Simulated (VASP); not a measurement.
Input of a VASP 6.6.1 run:

Contents of INCAR:

```
SYSTEM = Eu2O3
  PREC = Accurate
  ENCUT = 600
  EDIFF = 1E-7
  ISMEAR = -1
  SIGMA = 0.05
  LREAL = .FALSE.
  LASPH = .TRUE.
  NELM = 120
  ALGO = Normal
  ISIF = 3
  LWAVE = .FALSE.
  LCHARG = .FALSE.
  ISPIN = 2
  MAGMOM = 7 7 0 0 0
  LORBIT = 11
  LMAXMIX = 6
  GGA = RP
  IVDW = 11
  IBRION = 2
  NSW = 60
  EDIFFG = -0.01
```

File KPOINTS:

```
regular mesh
0
G
  6 6 4
  0 0 0
```

Contents of POSCAR:

```
Eu2O3
1.0
    3.7882997899      0.0000000000      0.0000000000
   -1.8941498949      3.2807638552      0.0000000000
    0.0000000000      0.0000000000      5.8208371100
Eu O
2 3
Direct
    0.3333333333      0.6666666667      0.2424440900
    0.6666666667      0.3333333333      0.7575559100
    0.3333333333      0.6666666667      0.6511035700
    0.6666666667      0.3333333333      0.3488964300
    0.0000000000      0.0000000000      0.0000000000
```

Potentials or basis: VASP PAW PBE potentials, release 64 (Eu, O).

Command:

```console
$ cat potpaw_PBE.64/Eu/POTCAR potpaw_PBE.64/O/POTCAR > POTCAR
$ mpirun -np 1 vasp_std > vasp.out
```

(1) Estimate the dispersion energy per atom.

(2) What does it give for the relaxed volume?

(3) Estimate the net moment.

(4) Estimate the band gap on the k mesh.

## Answers

(1) -0.239 eV.

(2) 14.84 Å³/atom.

(3) 12.00 μB per cell.

(4) none (metal or under the smearing width).

Caveat: the PAW data sets were made with another functional, which shifts forces and pressure a little; spin-orbit coupling is left out, which moves the levels of the heavy elements; without U or exact exchange the f levels are misplaced, which can close gaps and shift moments and volumes; pairwise dispersion overbinds metals, which lowers pressure and volume.

Timing: the RPBE+D3 cell relaxation behind this (5 atoms in its input) took 25 min of wall time on one MPI rank of Intel Xeon 6975P-C (Granite Rapids). The host was shared with other jobs, which can slow a run.
